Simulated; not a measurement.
# SiO2: gradients and densities at the nuclei, part 2 of 3

Aim: the electric field gradients, contact densities and, where there is spin, contact fields at the nuclei of SiO2, and how far they depend on positions and on the level of theory. The cell is a computed entry of the Materials Project. Planned: a single point, then r2SCAN, then a check of algorithm.

DFT, PBE, plane-wave PAW, default files, scalar-relativistic, as far as a step names no other. The steps go on from the part before.

## (3) Functional r2SCAN

The input, input.yaml:

```yaml
crystal:
  lattice:
    - [5.186797, 0.0, 0.0]
    - [0.0, 8.464716, 0.0]
    - [-2.551056, 0.0, 4.561638]
  atoms:
    - { symbol: Si, position: [0.622418, 0.93879, 0.352393] }
    - { symbol: Si, position: [0.377582, 0.43879, 0.647607] }
    - { symbol: Si, position: [0.289101, 0.06358, 0.685681] }
    - { symbol: Si, position: [0.710899, 0.56358, 0.314319] }
    - { symbol: O, position: [0.938629, 0.026641, 0.529064] }
    - { symbol: O, position: [0.061371, 0.526641, 0.470936] }
    - { symbol: O, position: [0.440817, 0.012241, 0.026405] }
    - { symbol: O, position: [0.563709, 0.465108, 0.476241] }
    - { symbol: O, position: [0.333517, 0.251141, 0.665983] }
    - { symbol: O, position: [0.559183, 0.512241, 0.973595] }
    - { symbol: O, position: [0.436291, 0.965108, 0.523759] }
    - { symbol: O, position: [0.666483, 0.751141, 0.334017] }
kpoints:
  mp_grid: { grid: [5, 3, 5] }
scf:
  occupations: { method: fermi_dirac, width: 0.02 }
hamiltonian:
  xc: r2scan
  pseudopotentials: { kind: paw }
output:
  forces: true
  stress: true
  populations: true
  efg: { quadrupole_moments_barn: { O: -0.02558 }, contact_densities: true }
```

Command:

```
dft run input.yaml --threads 1 --pin off --max-ram 2560MiB --backend cpu --events-out ev --progress --plain --runs-dir out
```

The log of the run:

```text
Warning: RAYON_NUM_THREADS=1 ignored (pool sized by the plan → 1); use --threads N
Engine: dft, x86_64-unknown-linux-gnu
Pseudopotentials: kind: paw
Pseudopotential: Si, paw, valence charge 4, recommended cutoff 500 eV (meta_gga), Si.paw
Pseudopotential: O, paw, valence charge 6, recommended cutoff 500 eV (meta_gga), O.paw
Functional definition: r2SCAN
  parameter k0 = 0.174
  parameter k1 = 0.065
  parameter a1 = 4.9479
  exchange = r2scan_x(k0 = k0, k1 = k1, a1 = a1)
  correlation = r2scan_c
Crystal: 12 atoms, lattice volume = 200.278 Å³
Basis set: ecut = 500 eV, 5121 PW (Γ), exchange–correlation on 160×256×160 points (64 copies of the dense FFT grid, shifted against one another)
Bands: 44, of which v1, the nominal top of the filled ones, is band 32 counted from 1 (31 counted from 0)
Symmetry: 2 space group operations
Space group: P21 (ITA 4), of the structure as read, at distance tolerance 5.9e-5 Å
k-points: 26 of 75 (time reversal used)
Non-local potential: Si, projectors of the file, l = 0: 2, l = 1: 2, l = 2: 2
Non-local potential: O, projectors of the file, l = 0: 2, l = 1: 2, l = 2: 1
PAW form: soft (Blöchl's): semilocal exchange-correlation on the pseudo side does not see the compensation charge
PAW frozen core: Si, regenerated for the run's functional (the file was generated under x = pbe(κ = 0.804, μ = 0.2195149727645171), c = pbe(β = 0.06672455060314922))
PAW frozen core: O, regenerated for the run's functional (the file was generated under x = pbe(κ = 0.804, μ = 0.2195149727645171), c = pbe(β = 0.06672455060314922))
PAW one-centre angular grid: Si, 302 points (default); XC on 160 Gauss nodes
PAW one-centre angular grid: O, 302 points (default); XC on 160 Gauss nodes
Initial density: superposition of atomic densities (neutral atoms: chi_scale 0, normalization atom), corrected by the library's trained network
Initial wavefunctions: pseudopotential atomic-orbital guess
Functional: x = r2scan, c = r2scan; τ floored in thin density (d = 2e-4 eV/Å³)
SCF iter   1: F=—  HF=-7119.795818 eV  |F-HF|=—  |Δ(HF+E_count)|=         —  Δρ=6.11e-3  dr2=7.27e-2  dr2_τ=1.00e0  ethr=1.77e-3  ⟨swp⟩=7.6  Hψ=6087  notcnv=0  defer=8
preconditioner: auto → Resta (q_TF=auto, 2.256 Å⁻¹)  ε∞=2.4  [insulator: Δε(μ)=6.060 eV  Ē_g=17.549 eV  σ=0.020 eV  W_gap=1.00  n_scr=36 (ndim 8)  ℏωp=21.0 eV  f_vac=0.308  D(μ)=0.00/eV (n_scr^D=0)  ε∞_Penn≈2.4]
SCF iter   2: F=—  HF=-7120.119220 eV  |F-HF|=—  |Δ(HF+E_count)|=   3.23e-1  Δρ=4.01e-3  dr2=1.97e-2  dr2_τ=1.75e-3  ethr=1.14e-4  ⟨swp⟩=3.3  Hψ=2487  notcnv=0  defer=169
SCF iter   3: F=—  HF=-7120.117075 eV  |F-HF|=—  |Δ(HF+E_count)|=   2.15e-3  Δρ=5.31e-4  dr2=5.62e-4  dr2_τ=2.08e-4  ethr=3.08e-5  ⟨swp⟩=2.0  Hψ=1741  notcnv=0  defer=169
SCF iter   4: F=—  HF=-7120.117130 eV  |F-HF|=—  |Δ(HF+E_count)|=   5.52e-5  Δρ=1.80e-4  dr2=3.68e-5  dr2_τ=3.67e-6  ethr=8.78e-7  ⟨swp⟩=2.1  Hψ=1892  notcnv=0  defer=169
SCF iter   5: F=—  HF=-7120.117144 eV  |F-HF|=—  |Δ(HF+E_count)|=   1.42e-5  Δρ=7.94e-5  dr2=1.08e-5  dr2_τ=8.98e-7  ethr=5.75e-8  ⟨swp⟩=2.0  Hψ=1803  notcnv=0  defer=169
SCF iter   6: F=—  HF=-7120.117145 eV  |F-HF|=—  |Δ(HF+E_count)|=   1.32e-6  Δρ=3.87e-5  dr2=3.04e-6  dr2_τ=6.63e-8  ethr=1.69e-8  ⟨swp⟩=2.2  Hψ=1594  notcnv=0  defer=169
SCF iter   7: F=-7120.117146 eV  HF=-7120.117146 eV  |F-HF|=1.83e-7  |Δ(HF+E_count)|=   4.98e-7  Δρ=6.14e-6  dr2=8.25e-8  dr2_τ=4.58e-9  ethr=1.56e-10  ⟨swp⟩=13.1  Hψ=7272  notcnv=0
SCF 1 converged in 7 iterations: F = -7120.117146 eV  dr2 = 8.25e-8
SCF converged after 7 iterations
Free energy (F): -7120.117146 eV
Harris-Foulkes:  -7120.117146 eV  (|F-HF|=1.83e-7)
Internal energy: -7120.117146 eV  (E = F + TS)
E sigma→0 (E₀):  -7120.117146 eV
Fermi energy:    2.893298 eV
--- Per-component energies (eV) ---
  E_band       = -472.975549
  E_kinetic    = 1615.724827
  E_local      = -5120.486133  (includes V_loc(G=0)·N_el)
  E_nonlocal   = 469.912307
  E_hartree    = 1934.722440
  E_xc         = -797.542506
  E_vxc        = -1056.135776  (∫ρ·V_xc dr)
  E_paw        = -3367.650734  (= ΣΔE_a)
  E_vpaw       = -318.416963  (= ΣTr[D̂ρ^β])
  E_aug_tail   = 0.008472  (compensation charges beyond the density's cutoff)
  E_vtau       = 66.981799  (kinetic-family band-sum trace: ∫τ·v_τ [+ j·A + Jᵃ·Aᵃ] dr)
  E_ewald      = -1854.244560
  E_core_change = -0.561259  (= ΣΔE_core)
  E_smearing   = -0.000000  (= −TS)
  E_closure    = -0.000000  (closes the sum)
  Σ components = -7120.117146   (vs F -7120.117146, Δ=0.00e0)
--- Forces (eV/Å), atoms counted from 1 ---
  atom   1  Si    -0.02977722     0.01135756     0.01547637
  atom   2  Si     0.02977722     0.01135756    -0.01547637
  atom   3  Si    -0.02682229    -0.01452737     0.00159025
  atom   4  Si     0.02682229    -0.01452737    -0.00159025
  atom   5  O      0.05429626    -0.09960319    -0.02180338
  atom   6  O     -0.05429626    -0.09960319     0.02180338
  atom   7  O      0.04094025    -0.03822044    -0.01907764
  atom   8  O     -0.04446684     0.14682284     0.00255277
  atom   9  O     -0.00673272    -0.00584530    -0.00994309
  atom  10  O     -0.04094025    -0.03822044     0.01907764
  atom  11  O      0.04446684     0.14682284    -0.00255277
  atom  12  O      0.00673272    -0.00584530     0.00994309
  max |Σ_I F_I| component: 3.18e-5 eV/Å
--- Stress (GPa, compression-positive) ---
       -3.737938       0.000000       0.039848
        0.000000      -3.723018      -0.000000
        0.039843      -0.000000      -3.679813
  P = ⅓ Tr σ = -3.7136 GPa (-37.136 kbar)
--- PAW observables at the nuclei: V_zz in 10²¹ V/m², potentials from the cell's mean, atoms counted from 1 ---
  atom   1  Si V_zz =    +0.215307   η = 0.1181   by run symmetry: allowed
            electrostatic potential = -1351.248519 V   contact ρ = 12778.844964 e/Å³
  atom   2  Si V_zz =    +0.215307   η = 0.1181   by run symmetry: allowed
            electrostatic potential = -1351.248519 V   contact ρ = 12778.844964 e/Å³
  atom   3  Si V_zz =    +0.188468   η = 0.4414   by run symmetry: allowed
            electrostatic potential = -1351.246171 V   contact ρ = 12778.847699 e/Å³
  atom   4  Si V_zz =    +0.188468   η = 0.4414   by run symmetry: allowed
            electrostatic potential = -1351.246171 V   contact ρ = 12778.847699 e/Å³
  atom   5  O  V_zz =   +10.361035   η = 0.0548   by run symmetry: allowed   C_q = -6.4085 MHz
            electrostatic potential = -616.720561 V   contact ρ = 2147.808048 e/Å³
  atom   6  O  V_zz =   +10.361035   η = 0.0548   by run symmetry: allowed   C_q = -6.4085 MHz
            electrostatic potential = -616.720561 V   contact ρ = 2147.808048 e/Å³
  atom   7  O  V_zz =   +10.528931   η = 0.0209   by run symmetry: allowed   C_q = -6.5124 MHz
            electrostatic potential = -616.714610 V   contact ρ = 2147.636455 e/Å³
  atom   8  O  V_zz =   +10.179280   η = 0.0852   by run symmetry: allowed   C_q = -6.2961 MHz
            electrostatic potential = -616.724649 V   contact ρ = 2147.984517 e/Å³
  atom   9  O  V_zz =   +10.561221   η = 0.0050   by run symmetry: allowed   C_q = -6.5323 MHz
            electrostatic potential = -616.694876 V   contact ρ = 2147.563836 e/Å³
  atom  10  O  V_zz =   +10.528931   η = 0.0209   by run symmetry: allowed   C_q = -6.5124 MHz
            electrostatic potential = -616.714610 V   contact ρ = 2147.636455 e/Å³
  atom  11  O  V_zz =   +10.179280   η = 0.0852   by run symmetry: allowed   C_q = -6.2961 MHz
            electrostatic potential = -616.724649 V   contact ρ = 2147.984517 e/Å³
  atom  12  O  V_zz =   +10.561221   η = 0.0050   by run symmetry: allowed   C_q = -6.5323 MHz
            electrostatic potential = -616.694876 V   contact ρ = 2147.563836 e/Å³
--- Band table (eV; the first three rows and the last of 26) ---
  k-point 0: bands = ["-20.4489", "-20.0366", "-19.1306", "-18.5084", "-18.5008", "-18.4908", "-18.4900", "-18.4829", "-10.1334", "-9.0031", "-6.7885", "-6.0909", "-6.0206", "-5.9983", "-5.7731", "-5.7455", "-3.1566", "-2.7284", "-2.7104", "-2.5280", "-2.4942", "-2.1553", "-2.1196", "-2.1068", "-2.0696", "-2.0305", "-1.2816", "-1.1016", "-0.3176", "-0.2134", "-0.1500", "-0.1316", "5.8798", "8.2282", "8.6472", "9.2287", "9.6801", "9.7032", "9.7268", "9.7943", "10.9159", "10.9275", "12.2820", "12.5096"]
  k-point 1: bands = ["-20.3530", "-19.9309", "-19.2539", "-18.6561", "-18.5184", "-18.5076", "-18.4941", "-18.4849", "-9.8348", "-8.7039", "-7.1221", "-6.1962", "-6.0443", "-5.8929", "-5.6674", "-5.6486", "-3.1772", "-2.8111", "-2.7104", "-2.5751", "-2.4701", "-2.4229", "-2.2350", "-2.0803", "-1.8954", "-1.8405", "-1.3931", "-1.2884", "-0.4737", "-0.4127", "-0.3251", "-0.2947", "6.3514", "8.6777", "8.7947", "9.4496", "9.8165", "9.8658", "10.0734", "10.1839", "10.8161", "11.2384", "11.4339", "12.1164"]
  k-point 2: bands = ["-20.1201", "-19.6706", "-19.5374", "-19.0098", "-18.5305", "-18.5128", "-18.4994", "-18.4900", "-9.1679", "-8.0329", "-7.7779", "-6.6682", "-5.8965", "-5.7952", "-5.5283", "-5.5108", "-3.2037", "-2.9231", "-2.8940", "-2.7490", "-2.5969", "-2.4255", "-2.1917", "-2.0232", "-1.7734", "-1.6246", "-1.5437", "-1.3956", "-0.9496", "-0.7969", "-0.7542", "-0.2941", "7.5100", "8.8888", "9.0831", "9.5076", "10.0087", "10.1357", "10.5990", "10.7150", "11.0155", "11.3613", "11.7242", "11.8732"]
  k-point 25: bands = ["-20.1074", "-19.9197", "-19.2571", "-19.0154", "-18.5180", "-18.5133", "-18.5069", "-18.5009", "-9.1882", "-8.7002", "-7.1644", "-6.6889", "-5.8586", "-5.7105", "-5.6280", "-5.5698", "-3.0591", "-2.9852", "-2.9090", "-2.7898", "-2.5197", "-2.3851", "-2.2046", "-2.0839", "-1.9937", "-1.9227", "-1.1302", "-1.0303", "-0.9076", "-0.7376", "-0.5941", "-0.4343", "7.4747", "8.2149", "9.4401", "9.5000", "9.9576", "10.0345", "10.4691", "10.6054", "10.8903", "11.2432", "11.4731", "11.6911"]
--- Löwdin populations: 12 sites ---
  site symbol       q [e]
     0     Si      2.1141
     1     Si      2.1141
     2     Si      2.1139
     3     Si      2.1139
     4      O      6.8360
     5      O      6.8360
     6      O      6.8369
     7      O      6.8353
     8      O      6.8368
     9      O      6.8369
    10      O      6.8353
    11      O      6.8368
  spilling = 0.013343 (of n_electrons = 64.000000)
```

Run time: 31 s. Hardware: 1 thread of an x86-64 CPU, shared host; peak memory 0.9 GiB.

At the end: gap on the mesh 6.01 eV, largest force 0.153 eV/Å, pressure -3.7 GPa.

Beside the values of step 2 (V_zz in 10²¹ V/m²):

```csv
site,atoms,"V_zz, PBE","V_zz, r2SCAN","η, PBE","η, r2SCAN"
Si1,"1, 2",0.23,0.22,0.16,0.12
Si3,"3, 4",0.20,0.19,0.42,0.44
O5,"5, 6",10.47,10.36,0.05,0.05
O7,"7, 10",10.64,10.53,0.02,0.02
O8,"8, 11",10.29,10.18,0.08,0.09
O9,"9, 12",10.68,10.56,0.00,0.00
```

The sizes of the gradients above 0.15 moved by 1.1 % in the median, 8 % at the site that moves most (small gradients counted from 0.15; Si1, 0.23 to 0.22). The cutoff follows the datasets, from 420 to 500 eV.

(Continued in part 3 of 3.)
